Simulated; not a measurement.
# MgSi: equation of state with r2SCAN

The system is MgSi.

```
CELL_PARAMETERS angstrom
5.33040 -1.48281 0.00000
5.33040 1.48281 0.00000
-1.65271 0.00000 4.48063
ATOMIC_POSITIONS crystal
Si 0.34752 0.34752 0.15837
Si 0.65248 0.65248 0.84163
Mg 0.10579 0.10579 0.31405
Mg 0.89421 0.89421 0.68595
```

The cell comes from a database or a generator and needn't be the stable form of this composition.

```
Program             : unnamed code
Task                : equation of state
Functional          : r2SCAN
Potentials or basis : built-in PAW
Cutoff              : 500 eV
Density cutoff      : 2000 eV
k mesh              : 9 × 9 × 6
Occupations         : fermi-dirac, width 0.05 eV
Spin                : no spin polarisation
```

The equilibrium volume is 17.51 Å³/atom and the bulk modulus at fixed shape and positions is 69 GPa. The pressure derivative of the bulk modulus is 4.2.

Energy against volume, from the lowest point:
```csv
volume (Å³/atom),energy (meV/atom)
16.645,9.77
16.999,3.09
17.353,0.00
17.707,0.13
18.062,3.17
18.416,8.83
18.770,16.84
```

All runs of the series together: 110 s on 2 threads of Arm Neoverse V1 (shared host).

Caveat: the cell was scaled at fixed shape and fractional positions, which overstates the stiffness of a crystal with free parameters, most of all of layers and chains; the PAW data sets were made with another functional, which shifts forces and pressure a little.
